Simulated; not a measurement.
Runs of the program on Al. The structure is cubic, space group Fm-3m (No. 225). Conventional cell: a = 4.050 Å, b = 4.050 Å, c = 4.050 Å, α = 90.00°, β = 90.00°, γ = 90.00°. Al (site symmetry m-3m) is surrounded by 12 Al at 2.86 Å.

```tsv
task	level	potentials or basis	spin	fixed moment (μB)	cell	k mesh	cutoff (eV)	smearing	moments locked	optics k mesh	broadening	basis error allowed	other keys	mesh quality	gap on the mesh (eV)	pressure (GPa)	moment (μB)
projected density of states	LDA	all-electron LAPW, scalar-relativistic	non-collinear, ferromagnetic start	-	as given	8 × 8 × 8	116	fermi-dirac 0.01 eV	-	-	-	0.002 eV/atom	-	coarse	-	-3.7	0.02
projected density of states	PBE	all-electron LAPW, non-relativistic	collinear, random start, moments held on the sites	-	cell strained at random at fixed volume	11 × 11 × 11	126	methfessel-paxton 0.1 eV	each atom's moment, at its start value	-	-	0.002 eV/atom	-	not flagged	-	-	0.58
electron localisation function	revPBE+D4	all-electron PAW datasets made for the crystal	off	-	as given	11 × 11 × 11	140	gaussian 0.1 eV	-	-	-	-	-	not flagged	none	(a)	-
band structure	revPBE	all-electron PAW datasets made for the crystal	collinear, ferromagnetic start	-	as given	11 × 11 × 11	140	cold 0.05 eV	-	-	-	-	-	not flagged	-	0.7	0.00
single point	PBE+D3(BJ)	all-electron LAPW, scalar-relativistic	non-collinear, ferromagnetic start	-	as given	8 × 8 × 8	146	fermi-dirac 0.05 eV	-	-	-	0.0005 eV/atom	hamiltonian.pseudopotentials.lapw.basis_error = 0.0005	coarse	none	(b)	0.00
electric field gradients	PBE	all-electron PAW datasets made for the crystal	off	-	cell strained at random at fixed volume	11 × 11 × 11	140	fermi-dirac 0.025 eV	-	-	-	-	-	not flagged	none	-0.2	-
single point	PBE	all-electron LAPW, scalar-relativistic	off	-	as given	6 × 6 × 6	115	fermi-dirac 0.03 eV	-	-	-	0.002 eV/atom	-	coarse	none	0.0	-
relaxation of cell and atoms	LDA	all-electron LAPW, relativistic spinors	SOC, no magnetisation	-	relaxed from: volume scaled by 1.25	8 × 8 × 8	-	fermi-dirac 0.025 eV	-	-	-	0.001 eV/atom	-	not flagged	-	0.0	-
optical spectrum	r2SCAN+D3(BJ)	all-electron LAPW, scalar-relativistic	off	-	as given	11 × 11 × 11	130	fermi-dirac 0.1 eV	-	16 × 16 × 16	0.15 eV	0.001 eV/atom	-	not flagged	none	-	-
```

**Question.** Estimate the missing entries.

**Answer.** (a) -4.6; (b) -3.8.

Caveats: some runs use coarse meshes; the starting moments weren't kept (some runs); pairwise dispersion overbinds metals, which lowers pressure and volume (some runs); the k mesh is thin for a metal, which can move the energy by tens of meV per atom (some runs); the SCF stop doesn't bound the stress (some runs); each atom's moment is held at its typed value, so this isn't a free magnetic state (some runs); local fields are left out (some runs); spectra need much finer meshes, so this one isn't converged (some runs).

A gap of «none» marks a metal or a gap under the smearing width.

The runs don't all hold the same shells in valence.

Cost: 9 timed runs behind this needed 0.64 to 51 s of wall time each (median 8.2 s), on one thread of Arm Neoverse V1 or Arm Neoverse V2. For example: PBE single point, 0.64 s; revPBE band structure, 5 s; PBE+D3(BJ) single point, 8.2 s; LDA cell relaxation with spin-orbit coupling, 22 s. Launch command: `dft run input.yaml --threads 1 --pin off --max-ram 2560MiB --backend cpu --events-out ev --progress --plain --runs-dir out`. The times give a sense of scale, and aren't a controlled comparison. The hosts were shared, so the times are rough. The program was a development build.
